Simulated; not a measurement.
# SnP: the cost of one run

Computed with an electronic-structure code (DFT r2SCAN, scalar-relativistic, plane waves, PAW, unless a step's input says otherwise).

1 further run of the same task is left out (set aside as unsound or not needed).

## Step 1: Starting point

Symmetry: Fm-3m, No. 225, cubic system. The conventional cell has a = 5.551 Å, b = 5.551 Å, c = 5.551 Å, α = 90.00°, β = 90.00°, γ = 90.00°. Around Sn (site symmetry m-3m) lie 6 P at 2.78 Å. Around P (site symmetry m-3m) lie 6 Sn at 2.78 Å.

Coordinates:

```cif
data_structure
_symmetry_space_group_name_H-M 'P 1'
_symmetry_Int_Tables_number 1
_cell_length_a 3.9249
_cell_length_b 3.9249
_cell_length_c 3.9249
_cell_angle_alpha 60.000
_cell_angle_beta 60.000
_cell_angle_gamma 60.000
_cell_volume 42.75
loop_
_atom_site_label
_atom_site_type_symbol
_atom_site_fract_x
_atom_site_fract_y
_atom_site_fract_z
_atom_site_occupancy
Sn1 Sn 0.50000 0.50000 0.50000 1
P1 P 0.00000 0.00000 0.00000 1
```

It goes back to an entry of the Materials Project, which need not be the stable form.

It is the result of an earlier relaxation at this level (volume 21.38 Å³/atom; gap on the mesh: none (metal)).

## Step 2: Electronic structure at the relaxed geometry

File input.yaml:

```yaml
crystal:
  lattice:
    - [0.0, 2.7753304429, 2.7753304429]
    - [2.7753304429, 0.0, 2.7753304429]
    - [2.7753304429, 2.7753304429, 0.0]
  atoms:
    - { symbol: Sn, position: [0.5, 0.5, 0.5] }
    - { symbol: P, position: [0.0, 0.0, 0.0] }
basis:
  ecutwfc: 500
kpoints:
  mp_grid: { grid: [14, 14, 14] }
  band_path:
    path:
      - [[0.0, 0.0, 0.0], [0.5, 0.0, 0.5], [0.625, 0.25, 0.625]]
      - [[0.375, 0.375, 0.75], [0.0, 0.0, 0.0], [0.5, 0.5, 0.5], [0.5, 0.25, 0.75], [0.5, 0.0, 0.5]]
    npoints: 14
hamiltonian:
  xc: r2scan
scf:
  occupations: { method: gaussian, width: 0.1 }
output:
  forces: true
  stress: true
  eigenvalues: true
  populations: true
  dos: { projected: true, de: 0.02, nscf_kmesh: { grid: [21, 21, 21] } }
  bader: true
```

**Question.** How long does this run take on 1 thread of an Arm CPU, shared host, and how much memory does it need?

About 25 s, with a peak of 0.47 GiB.
